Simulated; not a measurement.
Space group P-3m1 (No. 164). a = 2.814 Å, b = 2.814 Å, c = 4.432 Å, α = 90.00°, β = 90.00°, γ = 120.00°
| atom | site | symmetry | x | y | z |
| --- | --- | --- | --- | --- | --- |
| Ni | 1b | -3m. | 0.0000 | 0.0000 | 0.5000 |
| O | 2d | 3m. | 0.6667 | 0.3333 | 0.7125 |

Equation of state of this NiO₂ structure (not necessarily the ground state), with shape and atoms relaxed at each volume where symmetry leaves them free. Method: DFT PBE+D3(BJ), scalar-relativistic, plane waves, PAW.

Cutoff 420 eV; k points 12×12×6 on the computed 3-atom cell (Γ-centred); Gaussian smearing, width 0.02 eV; no spin polarisation.

```json
{"V (Å³/atom)": "8.915", "E − E(largest V) (meV/atom)": "18.92", "P (GPa)": "8.59", "gap on mesh (eV)": "0.71"}
{"V (Å³/atom)": "9.219", "E − E(largest V) (meV/atom)": "5.96", "P (GPa)": "5.30", "gap on mesh (eV)": "0.77"}
{"V (Å³/atom)": "9.522", "E − E(largest V) (meV/atom)": "-1.62", "P (GPa)": "2.88", "gap on mesh (eV)": "0.83"}
{"V (Å³/atom)": "9.826", "E − E(largest V) (meV/atom)": "-5.34", "P (GPa)": "1.17", "gap on mesh (eV)": "0.87"}
{"V (Å³/atom)": "10.130", "E − E(largest V) (meV/atom)": "-6.34", "P (GPa)": "-0.01", "gap on mesh (eV)": "0.91"}
{"V (Å³/atom)": "10.434", "E − E(largest V) (meV/atom)": "-5.53", "P (GPa)": "-0.82", "gap on mesh (eV)": "0.95"}
{"V (Å³/atom)": "10.738", "E − E(largest V) (meV/atom)": "-3.60", "P (GPa)": "-1.26", "gap on mesh (eV)": "0.99"}
{"V (Å³/atom)": "11.143", "E − E(largest V) (meV/atom)": "0.00", "P (GPa)": "-1.58", "gap on mesh (eV)": "1.04"}
```

**Question.** Fit a third-order Birch–Murnaghan equation to E(V).

**Answer.** V0 = 10.12 Å³/atom, B0 = 32 GPa, B0' = 13.1. B0' is unusual or poorly fixed by this range.

Wall time of the runs with 3 atoms in the input, where recorded: PBE+D3(BJ) fixed-volume relaxation (7 runs), 12 to 13 s each on one thread of Intel Xeon 6975P-C (Granite Rapids); PBE+D3(BJ) cell relaxation, 86 s on one thread of Intel Xeon at 2.5 GHz (Skylake/Cascade Lake). Launch command: `dft run input.yaml --threads 1 --pin off --max-ram 2560MiB --backend cpu --events-out ev --progress --plain --runs-dir out`. The times give a sense of scale, and aren't a controlled comparison. The hosts were shared, so the times are rough. The program was a development build.
